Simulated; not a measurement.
PbAu2:

```
Pb Au
1.0
     0.00000    3.96350    3.96350
     3.96350    0.00000    3.96350
     3.96350    3.96350    0.00000
Pb Au
2 4
Direct
  0.75000 0.75000 0.75000
  0.50000 0.50000 0.50000
  0.12500 0.62500 0.12500
  0.12500 0.12500 0.62500
  0.62500 0.12500 0.12500
  0.12500 0.12500 0.12500
```

- Program: an electronic-structure code
- Task: single point
- Functional: PBEsol
- Potentials or basis: built-in PAW
- Cutoff: 420 eV (not typed: the program's choice for these potentials)
- k mesh: 6 × 6 × 6
- Occupations: fermi-dirac, width 0.05 eV
- Spin: no spin polarisation

On this cell: pressure 1.0 GPa; largest force zero by symmetry; band gap on the k mesh none (metal or under the smearing width).

The same run follows on a disturbed copy (atoms moved at random, drawn with an rms of 0.05 Å):

```
Pb Au
1.0
     0.00000    3.96350    3.96350
     3.96350    0.00000    3.96350
     3.96350    3.96350    0.00000
Pb Au
2 4
Direct
  0.73867 0.76398 0.74514
  0.50263 0.49887 0.49412
  0.12591 0.62290 0.13706
  0.13064 0.13442 0.61190
  0.62543 0.12569 0.12143
  0.13288 0.12423 0.12142
```

Problem. What does the disturbed cell give?

Solution. The energy (extrapolated to zero smearing) moves by +9.6 meV/atom; pressure 1.4 GPa; largest force 0.905 eV/Å; band gap on the k mesh none (metal or under the smearing width).

Forces in eV/Å, atoms in the order of the input:
```
Pb  -0.104  0.190 -0.008
Pb   0.144  0.014  0.040
Au  -0.009 -0.555  0.360
Au   0.313  0.523 -0.669
Au  -0.291  0.201  0.397
Au  -0.052 -0.373 -0.120
```

Stress tensor (GPa, compression positive):
```
 1.25 -0.03  0.13
-0.03  1.47 -0.35
 0.13 -0.35  1.50
```

Caveats: the PAW data sets come from PBE, with cores solved anew for the run's functional, which leaves a small shift of forces and pressure.

Of two timed runs behind this (PBEsol single point; inputs of 6 atoms), the shorter needed 3.8 s of wall time and the longer 35 s, on one thread of Intel Xeon at 2.3 GHz. Launch command: `dft run input.yaml --threads 1 --pin off --max-ram 3584MiB --backend cpu --events-out ev --progress --plain --runs-dir out`. The hosts were shared, and the program was a development build.
